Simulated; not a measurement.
# NiH: further runs on the relaxed cell

The task here is to estimate one member of a computed series from the others.

Program: an electronic-structure code. Level of theory: DFT PBE, scalar-relativistic, plane waves, PAW. These are calculated values, not measurements.

## The structure to begin with

Symmetry: Fm-3m, No. 225, cubic system. The conventional cell has a = 3.722 Å, b = 3.722 Å, c = 3.722 Å, α = 90.00°, β = 90.00°, γ = 90.00°. Ni (site symmetry m-3m) is surrounded by 6 H at 1.86 Å. H (site symmetry m-3m) has 6 Ni at 1.86 Å as nearest neighbours.

Coordinates:

```
Ni H
1.0
     0.00000    1.86099    1.86099
     1.86099    0.00000    1.86099
     1.86099    1.86099    0.00000
Ni H
1 1
Direct
  0.00000 0.00000 0.00000
  0.50000 0.50000 0.50000
```

It goes back to an entry of the Materials Project, which need not be the stable form.

This cell was relaxed beforehand with the same method: volume 6.45 Å³/atom, gap on the mesh none (metal).

The first run:

input.yaml reads:

```yaml
crystal:
  lattice:
    - [0.0, 1.8609933599, 1.8609933599]
    - [1.8609933599, 0.0, 1.8609933599]
    - [1.8609933599, 1.8609933599, 0.0]
  atoms:
    - { symbol: Ni, position: [0.0, 0.0, 0.0] }
    - { symbol: H, position: [0.5, 0.5, 0.5] }
basis:
  ecutwfc: 420
kpoints:
  mp_grid: { grid: [20, 20, 20] }
  band_path:
    path:
      - [[0.0, 0.0, 0.0], [0.5, 0.0, 0.5], [0.625, 0.25, 0.625]]
      - [[0.375, 0.375, 0.75], [0.0, 0.0, 0.0], [0.5, 0.5, 0.5], [0.5, 0.25, 0.75], [0.5, 0.0, 0.5]]
    npoints: 14
hamiltonian:
  xc: pbe
scf:
  occupations: { method: gaussian, width: 0.1 }
  n_extra_bands: 6
output:
  forces: true
  stress: true
  eigenvalues: true
  populations: true
  dos: { projected: true, de: 0.02, nscf_kmesh: { grid: [30, 30, 30] } }
  bader: true
  write_density: true
  write_potential: true
  elf: true
  volumetric_format: npy
```

The run is started by

```
$ dft run input.yaml --threads 1 --pin off --max-ram 2560MiB --backend cpu --events-out ev --progress --plain --runs-dir out
```

Among the steps run: Static run: bands, density of states and charges; Back to the database's cell; Volume × 0.97; The cell scaled to 1.03 of its volume; Point at V/V0 = 0.94; Volume × 1.06; Point at V/V0 = 0.91; Point at V/V0 = 1.10; Point at V/V0 = 0.88.

One of the session's tables, all rows but one given; the rest of the session is left out.

It belongs to the step «Fit of the equation of state». 

| volume (Å³/atom) | energy above the lowest point (meV/atom) | pressure (GPa) |
| --- | --- | --- |
| 5.672 | 72.6 | 33.86 |
| 5.865 | 38.4 | 23.17 |
| 6.058 | 16.1 | 14.15 |
| 6.252 | 3.8 | 6.51 |
| 6.445 | 0.0 | 0.05 |
| 6.639 | ? | ? |
| 6.832 | 12.9 | -10.06 |
| 7.090 | 33.4 | -15.15 |

Estimate the missing values for volume (Å³/atom) = 6.639.

Worked estimate for «energy above the lowest point (meV/atom)». A straight line through the neighbours (6.445, 0.0) and (6.832, 12.9) gives 0.0 + (12.9 − 0.0) × (6.639 − 6.445) / (6.832 − 6.445) = 6.5; a parabola fitted to 4 rows on both sides gives 3.5.

As computed: energy above the lowest point (meV/atom): 3.4; pressure (GPa): -5.43. In «energy above the lowest point (meV/atom)» the line misses by +3.1 and the parabola by +0.1.

Caveats from the session: The final runs have no spin polarisation, so no magnetic state was tried and one may lie lower.

Wall time of the runs with 2 atoms in the input, where recorded: PBE single point (9 runs), 5.5 to 51 s each on one thread (processor not recorded); PBE cell relaxation, 6.7 s on one thread of Intel Xeon Platinum 8488C (Sapphire Rapids). This isn't a like-for-like benchmark. Some hosts were shared with other jobs. The program was a development build.
